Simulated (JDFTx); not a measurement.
CdS (Greenockite):

```
Cd S
1.0
     4.15000    0.00000    0.00000
    -2.07500    3.59401    0.00000
     0.00000    0.00000    6.73700
Cd S
2 2
Direct
  0.66667 0.33333 0.50000
  0.33333 0.66667 0.00000
  0.66667 0.33333 0.87500
  0.33333 0.66667 0.37500
```

Program: JDFTx 1.7.0 (patched build). Alike in all runs: task single point; no spin polarisation; cell as given; cutoff (eV) 1388.

Problem. Order these runs on this cell by their band gap on the k mesh, lowest first.
A. level GLLB-SC; potentials or basis PseudoDojo-SR-PBE-0.5-standard; k mesh 5 × 5 × 3; smearing fixed; SCF threshold on the residual 1e-05
B. level RPBE; potentials or basis PseudoDojo-SR-PBE-0.5-standard with smoothed tails; k mesh 7 × 7 × 4; smearing gaussian 0.02 eV; local potential set to -Z/r beyond 6 bohr; pseudo rcut 6
C. level PBE; potentials or basis PseudoDojo-SR-PBE-0.5-standard; k mesh 5 × 5 × 3; smearing fermi-dirac 0.05 eV

Solution. C (1.19 eV), B (1.38 eV), A (1.78 eV).

Caveats: an odd mesh through Γ misses points on the zone boundary, where band edges often lie; the empty levels aren't tightly converged (some runs); the gap lacks the derivative discontinuity (some runs); a model potential gives levels but no total energy (some runs).

Not every run made on this cell is shown here.

Wall times with 4 atoms in the input: PBE single point, 4.3 min on one thread of Arm Neoverse V1; GLLB-SC single point, 4.4 min on one thread of Arm Neoverse V1; RPBE single point, 11 min on one thread of Intel Xeon Platinum 8259CL (Skylake/Cascade Lake). Launch command: `jdftx -c 1 -i CdS.in -o CdS.out`. Each time covers all that its run computed. The hosts were shared, so the times are rough.
